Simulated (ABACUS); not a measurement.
CuI (Marshite):

```
I Cu
1.0
     0.00000    3.03150    3.03150
     3.03150    0.00000    3.03150
     3.03150    3.03150    0.00000
I Cu
1 1
Cartesian
  0.0000 0.0000 0.0000
  4.5473 4.5473 4.5473
```

```yaml
Program: ABACUS 3.10.1
Task: single point
Functional: PBE
Potentials_or_basis: PseudoDojo NC SR 0.4.1 PBE standard
Cutoff: 1252 eV
Density_cutoff: 5007 eV
Basis: plane waves
k_mesh: 8 × 8 × 8
Occupations: fermi-dirac, width 0.05 eV
Spin: no spin polarisation
```

On this cell: largest force zero by symmetry; band gap on the k mesh 1.09 eV, direct.

The same run follows on a disturbed copy (atoms moved at random, drawn with an rms of 0.05 Å):

```
I Cu
1.0
     0.00000    3.03150    3.03150
     3.03150    0.00000    3.03150
     3.03150    3.03150    0.00000
I Cu
1 1
Direct
  0.99532 0.00687 0.00367
  0.76201 0.76128 0.73768
```

Problem. What changes?

Solution. The energy moves by +3.5 meV/atom; largest force 0.196 eV/Å; band gap on the k mesh 1.08 eV, direct.

Forces in eV/Å, atoms in the order of the input:
```
I   -0.094 -0.023  0.171
Cu   0.094  0.023 -0.171
```

Caveats: spin-orbit coupling is left out, which moves the levels of the heavy elements.

Of two timed runs behind this (PBE single point; inputs of 2 atoms), the shorter took 6.5 s of wall time and the longer 49 s, on 4 MPI ranks of AMD EPYC 9R45 (Zen 5). Launch command: `OMP_NUM_THREADS=1 mpirun -np 4 abacus > log`. The hosts were shared, so the times are rough.
